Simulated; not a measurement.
**LaP: a single-point run**

The task is a single-point run on LaP. The structure is shown as the input types it.

Program: an electronic-structure code. Level of theory: density functional or hybrid calculation with the settings of its input, plane waves (as first typed). These are calculated values, not measurements.

4 further runs of the same task are left out: 1 for a known fault of the program, 3 that didn't finish.

## 1. The system as given

Symmetry: Fm-3m, No. 225, cubic system. The conventional cell has a = 6.075 Å, b = 6.075 Å, c = 6.075 Å, α = 90.00°, β = 90.00°, γ = 90.00°. La (site symmetry m-3m) has 6 P at 3.04 Å as nearest neighbours. Around P (site symmetry m-3m) lie 6 La at 3.04 Å.

Structure file:

```xyz
2
Lattice="0.0000 3.0374 3.0374 3.0374 0.0000 3.0374 3.0374 3.0374 0.0000" Properties=species:S:1:pos:R:3 pbc="T T T"
La    0.0000    0.0000    0.0000
P     3.0374    3.0374    3.0374
```

## 2. The calculation

Contents of input.yaml:

```yaml
crystal:
  lattice:
    - [0.0, 3.0374387279, 3.0374387279]
    - [3.0374387279, 0.0, 3.0374387279]
    - [3.0374387279, 3.0374387279, 0.0]
  atoms:
    - { symbol: La, position: [0.0, 0.0, 0.0] }
    - { symbol: P, position: [0.5, 0.5, 0.5] }
kpoints:
  mp_grid: { grid: [6, 6, 6] }
hamiltonian:
  xc: pbe
scf:
  occupations: { method: fermi_dirac, width: 0.02 }
  n_extra_bands: 4
  convergence: { dr2_threshold: 0.01 }
  max_iter: 62
output:
  forces: true
  stress: true
  eigenvalues: true
```

Launch:

```bash
> dft run input.yaml --threads 4 --pin off --max-ram 3686MiB --backend cpu --events-out ev --progress --plain --runs-dir out
```

What happens when this is run?

The program finished normally, with warnings (force scf threshold loose, stress scf threshold loose). Its log warns: «scf.convergence.dr2_threshold = 1e-2 eV is looser than this run's default, which is 1e-7 eV or tighter. The error in the forces grows as the threshold's square root ...»

The threshold asked is loose, but the program put off the close and ended at dr2 = 6.4e-9, so little accuracy was lost here.

To check: delete scf.convergence.dr2_threshold (the default then holds).

Time and hardware: of two timed runs behind this (inputs of 2 atoms), the shorter needed 0.28 s of wall time and the longer 0.29 s, on 4 threads (processor not recorded). For example: PBE single point, 0.28 s. The program was a development build.
